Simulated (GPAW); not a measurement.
# Pt: relaxation of cell and atoms with PBEsol

The system is Pt.

```
Pt
1.0
     0.00000    1.96090    1.96090
     1.96090    0.00000    1.96090
     1.96090    1.96090    0.00000
Pt
1
Direct
  0.00000 0.00000 0.00000
```

* Program: GPAW 26.7.0
* Task: relaxation of cell and atoms
* Functional: PBEsol
* Potentials or basis: PAW data sets generated in the run's folder for this functional
* Cutoff: 600 eV
* Basis: pw
* k mesh: 12 × 12 × 12
* Occupations: fermi-dirac, width 0.05 eV
* Spin: no spin polarisation
* Maxiter: 150
* Optimizer: BFGS
* Fmax: 0.02 eV/Å
* Max steps: 60
* Convergence: density=1e-05 forces=0.0001

| Property | Result |
| --- | --- |
| Relaxed volume | 15.02 Å³/atom |
| Relaxed cell | a = 2.770 Å, b = 2.770 Å, c = 2.770 Å, α = 60.00°, β = 60.00°, γ = 60.00° |
| Space group after relaxing (to 0.05 Å) | Fm-3m (No. 225) |
| Energy gained by relaxing | 0.2 meV/atom |
| Ionic steps | 2 |
| Pressure after relaxing | 0.1 GPa |
| Band gap on the k mesh | none (metal or under the smearing width) |

Step by step:
| step | energy change (eV) | largest force (eV/Å) | pressure (GPa) | volume (Å³) |
| --- | --- | --- | --- | --- |
| 1 | 0.0000 | 0.0000 | -0.92 | 15.08 |
| 2 | -0.0002 | 0.0000 | 0.12 | 15.02 |

Final structure:
```xyz
1
Lattice="0.0000 1.9585 1.9585 1.9585 0.0000 1.9585 1.9585 1.9585 0.0000" Properties=species:S:1:pos:R:3 pbc="T T T"
Pt    0.0000    0.0000    0.0000
```

Levels at points of the mesh, in eV from the Fermi level:
| k point | band 4 | band 5 | band 6 | band 7 | band 8 | band 9 | band 10 | band 11 | band 12 | band 13 |
| --- | --- | --- | --- | --- | --- | --- | --- | --- | --- | --- |
| (0.00, 0.00, 0.00) | -10.24 | -3.81 | -3.81 | -3.81 | -1.64 | -1.64 | 15.03 | 20.10 | 20.10 | 20.10 |
| (0.50, 0.50, 0.00) | -7.10 | -6.63 | 0.00 | 0.48 | 0.48 | 1.75 | 8.99 | 11.51 | 11.51 | 20.07 |
| (0.50, 0.50, 0.50) | -7.33 | -3.88 | -3.88 | -0.53 | 0.03 | 0.03 | 5.91 | 14.49 | 19.47 | 19.47 |

Run time: 23 s on 1 thread of Arm Neoverse V1, on a shared host, peak memory 0.15 GiB.

Caveat: the real-space grid changes only in steps as the cell moves. The run has no spin-orbit coupling, so splittings on Pt are missing.
